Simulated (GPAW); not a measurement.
The system is CsPbCl3.

```
Pb Cs Cl
1.0
     5.60500    0.00000    0.00000
     0.00000    5.60500    0.00000
     0.00000    0.00000    5.60500
Pb Cs Cl
1 1 3
Direct
  0.50000 0.50000 0.50000
  0.00000 0.00000 0.00000
  0.50000 0.00000 0.50000
  0.00000 0.50000 0.50000
  0.50000 0.50000 0.00000
```

```yaml
Program: GPAW 26.7.0
Task: relaxation of cell and atoms
Functional: RPBE
Dispersion: D3
Potentials_or_basis: the program's PAW data sets (release 1.2.1) made for this functional
Cutoff: 600 eV
Basis: pw
k_mesh: 5 × 5 × 5
Occupations: fermi-dirac, width 0.05 eV
Spin: no spin polarisation
```

At the start: pressure 1.8 GPa; volume 35.22 Å³/atom.

Task: Where does the relaxation end?

Result: Over 4 steps the energy falls by 13.3 meV/atom and the volume is 37.59 Å³/atom (+6.7 %); space group Pm-3m (No. 221, to 0.05 Å).

The path:
| step | energy change (eV) | largest force (eV/Å) | pressure (GPa) | volume (Å³) |
| --- | --- | --- | --- | --- |
| 1 | 0.0000 | 0.0000 | 1.78 | 176.09 |
| 2 | -0.0067 | 0.0000 | 1.68 | 176.68 |
| 3 | -0.0658 | 0.0000 | 0.11 | 187.14 |
| 4 | -0.0664 | 0.0000 | 0.01 | 187.97 |

Final structure:
```yaml
crystal:
  lattice:
    - [5.72832, 0.00000, 0.00000]
    - [0.00000, 5.72832, 0.00000]
    - [0.00000, 0.00000, 5.72832]
  atoms:
    - { symbol: Pb, position: [0.50000, 0.50000, 0.50000] }
    - { symbol: Cs, position: [0.00000, 0.00000, 0.00000] }
    - { symbol: Cl, position: [0.50000, 0.00000, 0.50000] }
    - { symbol: Cl, position: [0.00000, 0.50000, 0.50000] }
    - { symbol: Cl, position: [0.50000, 0.50000, 0.00000] }
```

Caveat: the real-space grid changes only in steps as the cell moves.

Timing: the RPBE+D3 cell relaxation behind this (5 atoms in its input) took 2.3 min of wall time on one thread of Arm Neoverse V2. The host was shared, so the time is rough.
